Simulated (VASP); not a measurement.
Set up this calculation in VASP 6.6.1, as the native input.

- Task: relaxation of cell and atoms
- Functional: PBE
- Potentials or basis: VASP PAW PBE potentials, release 64 (Zr_sv, H)
- Cutoff: 600 eV
- k mesh: 10 × 10 × 10
- Occupations: fermi-dirac, width 0.05 eV
- Spin: no spin polarisation
- Target pressure: 10 GPa
- Further INCAR settings: ALGO = Fast; EDIFF = 1e-07; IBRION = 2; EDIFFG = -0.005; NSW = 40; ISIF = 3
- Target pressure: 10 GPa

The structure of ZrH2 lies in POSCAR:

```
ZrH2
1.0
    0.0000000000      2.4092250000      2.4092250000
    2.4092250000      0.0000000000      2.4092250000
    2.4092250000      2.4092250000      0.0000000000
Zr H
1 2
Direct
    0.0000000000      0.0000000000      0.0000000000
    0.2500000000      0.2500000000      0.2500000000
    0.7500000000      0.7500000000      0.7500000000
```

The cell is a database's computed one.

The input as run:

INCAR

```
SYSTEM = ZrH2
PREC = Accurate ; ENCUT = 600
EDIFF = 1E-7 ; ISMEAR = -1
SIGMA = 0.05 ; LREAL = .False.
LASPH = .True. ; NELM = 80
ALGO = Fast ; ISIF = 3
LWAVE = .False. ; LCHARG = .False.
GGA = PE ; IBRION = 2
NSW = 40 ; EDIFFG = -0.005
PSTRESS = 100
```

KPOINTS

```
regular mesh
0
Gamma
  10 10 10
  0 0 0
```

Potentials or basis: VASP PAW PBE potentials, release 64 (Zr_sv, H).

The run is started by

```bash
$ cat potpaw_PBE.64/Zr_sv/POTCAR potpaw_PBE.64/H/POTCAR > POTCAR
$ mpirun -np 1 vasp_std > vasp.out
```

Results of the run:

```
Relaxed volume                                         : 8.68 Å³/atom
Relaxed cell                                           : a = 3.327 Å, b = 3.327 Å, c = 3.327 Å, α = 60.00°, β = 60.00°, γ = 60.00°
Space group after relaxing (to 0.05 Å)                 : Fm-3m (No. 225)
Energy change on relaxing (the enthalpy is what falls) : +17.4 meV/atom
Ionic steps                                            : 3
Pressure after relaxing                                : 10.0 GPa
Band gap on the k mesh                                 : none (metal or under the smearing width)
```

Caveat: the cell is relaxed towards a set pressure, so the enthalpy falls and the energy may rise.

Wall time 3.3 min on 1 thread of Intel(R) Xeon(R) Platinum 8259CL CPU @ 2.50GHz (Skylake/Cascade Lake) (shared host), peak memory 0.17 GiB.
